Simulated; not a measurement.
# Relaxing ZnCl₂

The calculation used DFT PBE, scalar-relativistic, plane waves, PAW.

The start is a database structure of ZnCl₂, space group I-42d (No. 122).

Input of the last, converged step (default PAW datasets):

```yaml
crystal:
  lattice:
    - [-2.925840678, 2.925840678, 5.0526155447]
    - [2.925840678, -2.925840678, 5.0526155447]
    - [2.925840678, 2.925840678, -5.0526155447]
  atoms:
    - { symbol: Zn, position: [0.0, 0.0, 0.0] }
    - { symbol: Zn, position: [0.75, 0.25, 0.5] }
    - { symbol: Cl, position: [0.375, 0.3382125182, 0.4632125182] }
    - { symbol: Cl, position: [0.6617874818, 0.125, 0.0367874818] }
    - { symbol: Cl, position: [0.875, 0.9117874818, 0.5367874818] }
    - { symbol: Cl, position: [0.0882125182, 0.625, -0.0367874818] }
basis:
  ecutwfc: 420
kpoints:
  mp_grid: { grid: [6, 6, 6] }
hamiltonian:
  xc: pbe
scf:
  occupations: { method: gaussian, width: 0.02 }
output:
  forces: true
  stress: true
  eigenvalues: true
relax:
  adjacent_minimum: "off"
  f_tol: 0.01
  max_steps: 80
  cell: { stress_tol: 0.05 }
```

Launched as:

```bash
dft run input.yaml --threads 1 --pin off --max-ram 2560MiB --backend cpu --events-out ev --progress --plain --runs-dir out
```

It took 45 s on 1 thread of AMD EPYC 7R43 64-Core Processor (Zen 3) (shared host), peak memory 0.5 GiB.

End of the output:

```
SCF converged after 5 iterations
Free energy (F): -10963.006081 eV
Harris-Foulkes:  -10963.006081 eV  (|F-HF|=1.09e-11)
Internal energy: -10963.006081 eV  (E = F + TS)
E sigma→0 (E₀):  -10963.006081 eV
Fermi energy:    2.192265 eV
--- Per-component energies (eV) ---
  E_band       = -225.866641
  E_kinetic    = 902.886272
  E_local      = -6079.303924  (includes V_loc(G=0)·N_el)
  E_nonlocal   = 1349.540991
  E_hartree    = 2490.424981
  E_xc         = -698.961650
  E_vxc        = -586.842239  (∫ρ·V_xc dr)
  E_paw        = -6299.860001  (= ΣΔE_a)
  E_vpaw       = -792.997406  (= ΣTr[D̂ρ^β])
  E_aug_tail   = -0.000380  (compensation charges beyond the density's cutoff)
  E_ewald      = -2627.732371
  E_smearing   =  0.000000  (= −TS)
  E_closure    = 0.000000  (closes the sum)
  Σ components = -10963.006081   (vs F -10963.006081, Δ=0.00e0)
--- Forces (eV/Å), atoms counted from 1 ---
  atom   1  Zn     0.00000000     0.00000000     0.00000000
  atom   2  Zn     0.00000000     0.00000000     0.00000000
  atom   3  Cl    -0.00822671     0.00000000     0.00000000
  atom   4  Cl     0.00000000     0.00822671     0.00000000
  atom   5  Cl     0.00822671     0.00000000     0.00000000
  atom   6  Cl     0.00000000    -0.00822671     0.00000000
  max |Σ_I F_I| component: 1.73e-17 eV/Å
--- Stress (GPa, compression-positive) ---
        0.019436       0.000000       0.000000
        0.000000       0.019436       0.000000
        0.000000       0.000000      -0.021053
  P = ⅓ Tr σ = 0.0059 GPa (0.059 kbar)
--- Relaxed structure (1 steps of the walk, 1 accepted, 1 SCFs on fresh bases) ---
  F+E_penalty+E_count = -10963.00608150 eV   max|allowed force component| = 8.227e-3 eV/Å   (the final SCF, on the basis selected at the relaxed cell)
  cell:  # Å, volume = 173.0125 Å³
    - [-2.925841, 2.925841, 5.052616]
    - [2.925841, -2.925841, 5.052616]
    - [2.925841, 2.925841, -5.052616]
  atoms:
    - { symbol: Zn, position: [0.0, 0.0, 0.0] }
    - { symbol: Zn, position: [0.75, 0.25, 0.5] }
    - { symbol: Cl, position: [0.375, 0.338213, 0.463213] }
    - { symbol: Cl, position: [0.661787, 0.125, 0.036787] }
    - { symbol: Cl, position: [0.875, 0.911787, 0.536787] }
    - { symbol: Cl, position: [0.088213, 0.625, -0.036787] }
```

Absolute energies hang on the potentials; compare differences alone.

The result has space group I-42d (No. 122). Zn is coordinated by 4 Cl at 2.30 Å; around Cl lie 2 Zn at 2.30 Å.

Against the elements it lies at -1.195 eV/atom. The zero of energy is the elements' standard structures at the same level (Cl₂ as a molecule); no fitted shifts are applied.

Symmetry constrained the relaxation, so the result can be a saddle point.